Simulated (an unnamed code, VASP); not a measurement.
# Cross-check of SiO2 (Quartz) between VASP and the unnamed code

Wanted: the spread between two codes on one cell, functional and k mesh. The structure shown comes from an earlier run, which isn't shown and may have moved the atoms alone.

Program: the unnamed code. Level of theory: plane waves, with VASP 6.6.1 beside it; LDA. Results are calculated unless marked as measured.

**1. Set-up**

Symmetry: P3_121, No. 152, trigonal system. Conventional cell: a = 4.866 Å, b = 4.866 Å, c = 5.365 Å, α = 90.00°, β = 90.00°, γ = 120.00°. Si has 4 O at 1.61 Å nearest. O has 2 Si at 1.61 Å nearest. Farther neighbours and most contacts between anions are not listed.

**2. The unnamed code: elastic constants, LDA**

The unnamed code runs on its default PAW (the set named soft_2) files.

Elastic constants are differences of stresses under small strains, so they test the stress and the mesh.

input.yaml

```yaml
crystal:
  lattice:
    - [4.8660053959, 0.0, 0.0]
    - [-2.4330026979, 4.2140842878, 0.0]
    - [0.0, 0.0, 5.3651525581]
  atoms:
    - { symbol: Si, position: [0.5352427897, 0.0, 0.3333333333] }
    - { symbol: Si, position: [0.0, 0.5352427897, 0.6666666667] }
    - { symbol: Si, position: [0.4647572103, 0.4647572103, 0.0] }
    - { symbol: O, position: [0.1350409474, 0.4111465874, 0.8878515962] }
    - { symbol: O, position: [0.5888534126, 0.72389436, 0.2211849296] }
    - { symbol: O, position: [0.27610564, 0.8649590526, 0.5545182629] }
    - { symbol: O, position: [0.4111465874, 0.1350409474, 0.1121484038] }
    - { symbol: O, position: [0.72389436, 0.5888534126, 0.7788150704] }
    - { symbol: O, position: [0.8649590526, 0.27610564, 0.4454817371] }
kpoints:
  mp_grid: { grid: [6, 6, 4] }
hamiltonian:
  xc: lda
scf:
  occupations: { method: gaussian, width: 0.02 }
output:
  forces: true
  stress: true
  eigenvalues: true
elastic:
  mode: relaxed_ion
  stencil: two_point
```

Command:

```bash
$ dft run input.yaml --threads 8 --pin off --max-ram 16384MiB --backend cpu --events-out ev --progress --plain --runs-dir out
```

Numbers of over 12 decimals in the logs are rounded to 6 here.

The program printed:

```text
Engine: dft, aarch64-unknown-linux-gnu
Pseudopotentials: kind: paw
Pseudopotential: Si, paw, valence charge 4, recommended cutoff 420 eV (normal), Si.paw
Pseudopotential: O, paw, valence charge 6, recommended cutoff 420 eV (normal), O.paw
Functional definition: SPW92
  exchange = slater_x
  correlation = pw_c
Crystal: 9 atoms, lattice volume = 110.017 Å³
Basis set: ecut = 420 eV, 2135 PW (Γ)
Bands: 33, of which v1, the nominal top of the filled ones, is band 24 counted from 1 (23 counted from 0)
Symmetry: 6 space group operations
Space group: P3121 (ITA 152), of the structure as read, at distance tolerance 4.8e-5 Å
k-points: 24 of 144 (time reversal used)
Non-local potential: Si, projectors of the file, l = 0: 2, l = 1: 2, l = 2: 2
Non-local potential: O, projectors of the file, l = 0: 2, l = 1: 2, l = 2: 1
PAW form: soft (Blöchl's): semilocal exchange-correlation on the pseudo side does not see the compensation charge
PAW frozen core: Si, regenerated for the run's functional, and the local potential with it (the file was generated under x = pbe(κ = 0.804, μ = 0.219515), c = pbe(β = 0.066725))
PAW frozen core: O, regenerated for the run's functional, and the local potential with it (the file was generated under x = pbe(κ = 0.804, μ = 0.219515), c = pbe(β = 0.066725))
PAW one-centre angular grid: Si, 110 points (default); XC on 64 Gauss nodes
PAW one-centre angular grid: O, 110 points (default); XC on 64 Gauss nodes
Initial density: superposition of atomic densities (neutral atoms: chi_scale 0, normalization atom), corrected by the library's trained network
Initial wavefunctions: pseudopotential atomic-orbital guess
Functional: x = slater, c = lda
SCF iter   1: F=—  HF=-5168.215984 eV  |F-HF|=—  |Δ(HF+E_count)|=         —  Δρ=1.38e-2  dr2=1.88e-1  ethr=1.77e-3  ⟨swp⟩=7.0  Hψ=4178  notcnv=0  defer=3
preconditioner: auto → Resta (q_TF=auto, 2.376 Å⁻¹)  ε∞=3.2  [insulator: Δε(μ)=5.672 eV  Ē_g=16.635 eV  σ=0.020 eV  W_gap=1.00  n_scr=22 (ndim 8)  ℏωp=24.5 eV  f_vac=0.097  D(μ)=0.00/eV (n_scr^D=0)  ε∞_Penn≈3.2]
SCF iter   2: F=—  HF=-5168.162465 eV  |F-HF|=—  |Δ(HF+E_count)|=   5.35e-2  Δρ=3.61e-3  dr2=5.55e-3  ethr=3.93e-4  ⟨swp⟩=2.3  Hψ=1554  notcnv=0  defer=79
SCF iter   3: F=—  HF=-5168.161126 eV  |F-HF|=—  |Δ(HF+E_count)|=   1.34e-3  Δρ=1.74e-3  dr2=2.00e-3  ethr=1.16e-5  ⟨swp⟩=2.0  Hψ=1002  notcnv=0  defer=79
SCF iter   4: F=—  HF=-5168.160608 eV  |F-HF|=—  |Δ(HF+E_count)|=   5.18e-4  Δρ=1.49e-4  dr2=3.01e-5  ethr=4.16e-6  ⟨swp⟩=2.0  Hψ=1145  notcnv=0  defer=79
SCF iter   5: F=—  HF=-5168.160619 eV  |F-HF|=—  |Δ(HF+E_count)|=   1.14e-5  Δρ=2.45e-5  dr2=4.96e-7  ethr=6.27e-8  ⟨swp⟩=2.8  Hψ=1312  notcnv=0  defer=79
SCF iter   6: F=—  HF=-5168.160619 eV  |F-HF|=—  |Δ(HF+E_count)|=   6.36e-7  Δρ=4.77e-6  dr2=2.41e-8  ethr=1.03e-9  ⟨swp⟩=3.0  Hψ=1357  notcnv=0  defer=79
SCF iter   7: F=—  HF=-5168.160619 eV  |F-HF|=—  |Δ(HF+E_count)|=   2.68e-8  Δρ=9.23e-7  dr2=1.16e-9  ethr=5.03e-11  ⟨swp⟩=2.3  Hψ=933  notcnv=0  defer=79
SCF iter   8: F=—  HF=-5168.160619 eV  |F-HF|=—  |Δ(HF+E_count)|=   1.04e-9  Δρ=1.61e-7  dr2=2.67e-11  ethr=2.41e-12  ⟨swp⟩=2.6  Hψ=1128  notcnv=0  defer=79
SCF iter   9: F=—  HF=-5168.160619 eV  |F-HF|=—  |Δ(HF+E_count)|=  1.91e-11  Δρ=2.08e-8  dr2=4.59e-13  ethr=5.57e-14 (applied; sched 1.00e-12)  ⟨swp⟩=2.6  Hψ=1149  notcnv=0  defer=79
SCF iter  10: F=-5168.160619 eV  HF=-5168.160619 eV  |F-HF|=9.09e-13  |Δ(HF+E_count)|=  9.09e-13  Δρ=3.53e-9  dr2=9.76e-15  ethr=1.00e-12  ⟨swp⟩=11.1  Hψ=3436  notcnv=0
SCF 1 converged in 10 iterations: F = -5168.160619 eV  dr2 = 9.76e-15
  greatest PAW one-centre occupation: 0.858 electrons in one spin orbital (limit 2), on the O atom at site 8 (counted from 0), in its partial waves of l = 0
relax step   1: F+E_penalty+E_count = -5168.16061860 eV  Δ(F+E_penalty+E_count) = +0.000e0 eV  max|allowed force component| = 3.212e-4 eV/Å  Δτ_max = 0.0000 Å  (10 SCF iters, accepted)
[...]
relax step   5: F+E_penalty+E_count = -5168.16064889 eV  Δ(F+E_penalty+E_count) = -4.474e-7 eV  max|allowed force component| = 2.528e-4 eV/Å  Δτ_max = 0.0004 Å  (8 SCF iters, accepted)
[...]
relax step   6: F+E_penalty+E_count = -5168.16064890 eV  Δ(F+E_penalty+E_count) = -4.959e-9 eV  max|allowed force component| = 1.631e-5 eV/Å  Δτ_max = 0.0000 Å  (7 SCF iters, accepted)
iter 1 solved again at ethr=1.00e-12 eV; its pass at ethr=3.10e-3 eV (dr2=2.08e-14 eV) is discarded
SCF iter   1: F=—  HF=-5168.160649 eV  |F-HF|=—  |Δ(HF+E_count)|=         —  Δρ=3.18e-9  dr2=7.88e-15  ethr=1.00e-12  ⟨swp⟩=3.2  Hψ=6955  notcnv=0
SCF iter   2: F=-5168.160649 eV  HF=-5168.160649 eV  |F-HF|=0.00e0  |Δ(HF+E_count)|=    0.00e0  Δρ=1.19e-9  dr2=1.34e-15  ethr=1.00e-12  ⟨swp⟩=4.3  Hψ=5080  notcnv=0
SCF 45 converged in 2 iterations: F = -5168.160649 eV  dr2 = 1.34e-15
SCF converged after 10 iterations
Free energy (F): -5168.160619 eV
Harris-Foulkes:  -5168.160619 eV  (|F-HF|=9.09e-13)
Internal energy: -5168.160619 eV  (E = F + TS)
E sigma→0 (E₀):  -5168.160619 eV
Fermi energy:    5.380678 eV
--- Per-component energies (eV) ---
  E_band       = -205.894791
  E_kinetic    = 1202.388634
  E_local      = -2881.871499  (includes V_loc(G=0)·N_el)
  E_nonlocal   = 376.820002
  E_hartree    = 1020.430965
  E_xc         = -602.916310
  E_vxc        = -705.619849  (∫ρ·V_xc dr)
  E_paw        = -2349.118834  (= ΣΔE_a)
  E_vpaw       = -238.489946  (= ΣTr[D̂ρ^β])
  E_aug_tail   = 0.015938  (compensation charges beyond the density's cutoff)
  E_ewald      = -1934.744035
  E_core_change = 0.834521  (= ΣΔE_core)
  E_smearing   = -0.000000  (= −TS)
  E_closure    = -0.000000  (closes the sum)
  Σ components = -5168.160619   (vs F -5168.160619, Δ=0.00e0)
--- Forces (eV/Å), atoms counted from 1 ---
  atom   1  Si    -0.00002504     0.00000000    -0.00000000
  atom   2  Si     0.00001252    -0.00002169     0.00000000
  atom   3  Si     0.00001252     0.00002169     0.00000000
  atom   4  O     -0.00000939    -0.00002339    -0.00001777
  atom   5  O      0.00002495     0.00000356    -0.00001777
  atom   6  O     -0.00001556     0.00001982    -0.00001777
  atom   7  O     -0.00001556    -0.00001982     0.00001777
  atom   8  O     -0.00000939     0.00002339     0.00001777
  atom   9  O      0.00002495    -0.00000356     0.00001777
  max |Σ_I F_I| component: 6.20e-17 eV/Å
--- Stress (GPa, compression-positive) ---
       -0.004641      -0.000000      -0.000000
       -0.000000      -0.004641      -0.000000
       -0.000000      -0.000000      -0.004248
  P = ⅓ Tr σ = -0.0045 GPa (-0.045 kbar)
--- Band table (eV; the first three rows and the last of 24) ---
  k-point 0: bands = [... 20 lower, 1.4143, 1.6172, 2.1741, 2.1741, 8.2940, 11.5273, 11.5273, 12.1804, ... 5 higher]
  k-point 1: bands = [... 20 lower, 1.3241, 1.7926, 2.2706, 2.3532, 8.9083, 11.3716, 11.4989, 11.5748, ... 5 higher]
  k-point 2: bands = [... 20 lower, 1.1835, 2.1734, 2.1734, 2.3955, 10.2748, 10.2748, 11.2704, 11.9555, ... 5 higher]
  k-point 23: bands = [... 20 lower, 1.5204, 1.7106, 1.8857, 1.8857, 11.4347, 11.9796, 11.9796, 12.3411, ... 5 higher]
--- Elastic constants: 3 strain directions × 2 members + reference (group order 6) ---
  dense FFT box of the reference and of every strained cell: 36×36×36
  strains applied: 11, 33, 23; error gains: componentwise 1.00 (the most a stress slope's error grows in a printed constant), spectral 1.41 (1 for all six strains in a standard setting)
  reference relaxed by the batch: 3 steps; max|allowed force component| 3.21e-4 eV/Å at the deck's positions, 2.51e-5 at the last accepted step, 2.50e-5 by the solve of record
  largest displacement 3.0e-5 Å; the constants are those of the deck's cell at these positions:
  atoms:
    - { symbol: Si, position: [0.535241, 0, 0.333333] }
    - { symbol: Si, position: [0.0, 0.535241, 0.666667] }
    - { symbol: Si, position: [0.464759, 0.464759, 0] }
    - { symbol: O, position: [0.135046, 0.411150, 0.887848] }
    - { symbol: O, position: [0.588850, 0.723896, 0.221181] }
    - { symbol: O, position: [0.276104, 0.864954, 0.554515] }
    - { symbol: O, position: [0.411150, 0.135046, 0.112152] }
    - { symbol: O, position: [0.723896, 0.588850, 0.778819] }
    - { symbol: O, position: [0.864954, 0.276104, 0.445485] }
  C = ∂σ_k/∂η_j (tension-positive GPa; Voigt order 11 22 33 23 13 12):
        75.455     11.542     10.533     17.115      0.000      0.000
        11.542     75.455     10.533    -17.115     -0.000      0.000
        10.489     10.489    100.042     -0.000     -0.000      0.000
        17.116    -17.116      0.000     53.479     -0.000     -0.000
         0.000     -0.000      0.000     -0.000     53.479     17.116
         0.000      0.000      0.000     -0.000     17.115     31.956
  reference stress σ⁰ (GPa):      0.005      0.005      0.004      0.000      0.000      0.000
  C* (energy form; C + prestress term) asymmetry max|C*_kj − C*_jk| = 4.434e-2 GPa — a small one proves nothing (zero by symmetry where the batch's group is 432, −43m or m−3m); a large one is finite-difference/SCF noise where every solve meets its electron count
  moduli (Voigt/Reuss/Hill, GPa): K = 35.12/34.62/34.87   G = 42.34/34.36/38.35   E = 84.19   ν = 0.098
  mechanically stable: yes (min eigenvalue of sym C = 22.50 GPa)
  strain η (Voigt 11):  stress-route row diagonal C_11 = 75.45 GPa, energy-path curvature d²(F+E_count+ΔE)/dδ²/Ω₀ = 75.20 GPa
         δ    σ_11 (GPa)             F (eV)   n_scf  n_hpsi   n_pw
    -2.000e-3      -0.1463       -5168.1608628       2   12432   2164   relax 7 steps, max|allowed force component| 7.64e-6 eV/Å
     2.000e-3       0.1555       -5168.1604566       2   12439   2168   relax 6 steps, max|allowed force component| 5.32e-6 eV/Å
  strain η (Voigt 33):  stress-route row diagonal C_33 = 100.04 GPa, energy-path curvature d²(F+E_count+ΔE)/dδ²/Ω₀ = 98.93 GPa
         δ    σ_33 (GPa)             F (eV)   n_scf  n_hpsi   n_pw
    -2.000e-3      -0.1972       -5168.1608143       2    6415   2160   relax 6 steps, max|allowed force component| 2.53e-5 eV/Å
     2.000e-3       0.2029       -5168.1603892       2    6395   2164   relax 3 steps, max|allowed force component| 3.86e-6 eV/Å
  strain η (Voigt 23):  stress-route row diagonal C_44 = 53.48 GPa, energy-path curvature d²(F+E_count+ΔE)/dδ²/Ω₀ = 53.65 GPa
         δ    σ_23 (GPa)             F (eV)   n_scf  n_hpsi   n_pw
    -2.000e-3      -0.1067       -5168.1606488       2   12526   2164   relax 7 steps, max|allowed force component| 6.82e-6 eV/Å
     2.000e-3       0.1072       -5168.1606489       2   12497   2164   relax 6 steps, max|allowed force component| 1.63e-5 eV/Å
```

It took 2.1 min on 8 threads of Arm Neoverse N1, shared host; peak memory 0.59 GiB.

[end of part 1 of 2]

[Lines on the potential files, build, host, timing and source positions are cut from VASP's logs without a mark.]

[Logs are printed without paths, hosts, clocks, repeated set-up lines and the standing remarks that a program may print on its own settings, such as how far it seeks lower states.]

[Hosts, paths, dates, database ids (printed as entryN), source tags and the programs' standing remarks are cut or masked in the printed files.]

[VASP runs that did not converge can be left out without a line of their own.]
